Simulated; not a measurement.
**GaAs under changes of volume**

One of the cells (22.590 Å³/atom); the others are scaled copies at fixed shape and fractional positions:

```
As Ga
1.0
     0.00000    2.82685    2.82685
     2.82685    0.00000    2.82685
     2.82685    2.82685    0.00000
As Ga
1 1
Direct
  0.75000 0.75000 0.75000
  0.00000 0.00000 0.00000
```

```yaml
Program: an electronic-structure code
Functional: r2SCAN
Potentials_or_basis: all-electron LAPW, scalar-relativistic
Cutoff: 316 eV (chosen from the basis error)
Basis_error_allowed: 0.001 eV/atom
k_mesh: 8 × 8 × 8
Occupations: fermi-dirac, width 0.05 eV
Spin: no spin polarisation
```

```tsv
volume (Å³/atom)	energy over the lowest point (meV/atom)	pressure (GPa)	gap on the mesh (eV)
21.234	25.90	5.9	1.53
21.686	12.18	3.9	1.35
22.138	?	?	?
22.590	0.00	0.5	1.02
23.041	0.52	-0.9	0.86
23.493	4.83	-2.1	0.71
23.945	12.53	-3.3	0.56
```

Problem. What does the run at 22.138 Å³/atom give?

Solution. Energy over the lowest point 3.74 meV/atom; pressure 2.1 GPa; gap on the mesh 1.18 eV.

Worked out: A Birch-Murnaghan fit of order 3 (a polynomial in V^(-2/3)) to the other rows has its minimum at 22.76 Å³/atom with B0 = V·E''(V) = 73 GPa and B' = 4.5. It gives 3.73 meV/atom at 22.138 Å³/atom, against the run's 3.74, and -dE/dV = 2.1 GPa, against 2.1. A straight line through the other rows of the gap, of slope -8.06 eV per unit of ln V (its deformation potential), gives 1.19 eV, against the run's 1.18.

Energies are extrapolated to zero smearing.

A mesh can miss the band edges. Spin-orbit coupling on As, Ga is left out.

Time and hardware: 7 timed runs behind this (r2SCAN single point; inputs of 2 atoms) needed 36 to 40 s of wall time each (median 38 s), on one thread of Intel Xeon at 2.5 GHz (Skylake/Cascade Lake). Launch command: `dft run input.yaml --threads 1 --pin off --max-ram 3072MiB --backend cpu --events-out ev --progress --plain --runs-dir out`. The hosts were shared with other jobs. The program was a development build.
